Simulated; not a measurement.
# AlGaN₂: ideal shear of a crystal plane

All numbers below come from DFT r2SCAN, scalar-relativistic, plane waves, PAW. The runs took a 500 eV cutoff, a Γ-centred 7×7×3 mesh and Gaussian smearing (0.05 eV). No spin polarisation. Energies are free energies at this smearing, counted from the undisturbed cell; pressure is positive in compression.

Reference structure (as given, not relaxed at this level; it stands at -0.4 GPa, and it needn't be the usual structure):

```xyz
8
Lattice="-3.1409 0.0000 0.0000 0.0000 -3.1409 0.0000 0.0000 0.0000 8.8477" Properties=species:S:1:pos:R:3 pbc="T T T"
Al   -1.5704   -1.5704    7.2148
Al   -1.5704   -1.5704    2.7910
Ga    0.0000    0.0000    5.0029
Ga    0.0000    0.0000    0.5791
N    -1.5704    0.0000    8.2689
N    -1.5704    0.0000    3.8450
N     0.0000   -1.5704    6.1608
N     0.0000   -1.5704    1.7370
```

The cut lies on the cell's a–b face, a (0 0 1) plane (indices in the standard cell, whose axes needn't be the Cartesian ones shown) of area 9.87 Å², between layers 1.16 Å apart. Vector c is tilted by f times 0·a + 1·b (length 3.141 Å) with the atoms' Cartesian places fixed: one unrelaxed fault a cell. The traction is dγ/du, the slope of γ against the slip u in Å. Some rows repeat others by symmetry and weren't run.

| f | γ (mJ/m²) | traction (GPa) |
| --- | --- | --- |
| 0.0000 | 0 | 0.0 |
| 0.1000 | 350 | 22.4 |
| 0.2000 | 1395 | 43.4 |
| 0.3000 | 2973 | 54.2 |
| 0.4000 | 4557 | 41.8 |
| 0.5000 | 5278 | 0.0 |
| 0.6000 | 4557 | -41.8 |
| 0.7000 | 2973 | -54.2 |
| 0.8000 | 1395 | -43.4 |
| 0.9000 | 350 | -22.4 |

Q: Read off the first barrier and the stress needed to climb it, and compare with Frenkel's sinusoid.

A: The first sampled maximum lies at f = 0.500, a slip of 1.57 Å, with γ ≈ 5278 mJ/m², which stands in for the unstable fault energy γ_us, and the steepest sampled slope before it is 54.2 GPa. A sinusoid γ = γ_us sin²(πu/λ) with its maximum there has λ = 3.14 Å and a largest slope πγ_us/λ = 52.8 GPa (1 mJ/m² per Å = 0.01 GPa).

Q: Is there a metastable fault on this line?

A: Apart from points where γ returns to about zero, no local minimum shows among the samples, so at this sampling the line offers no fault for a dislocation to split on; a fault can still lie off the line.

The cut is rigid; relaxing the faces lowers these energies and usually the stresses.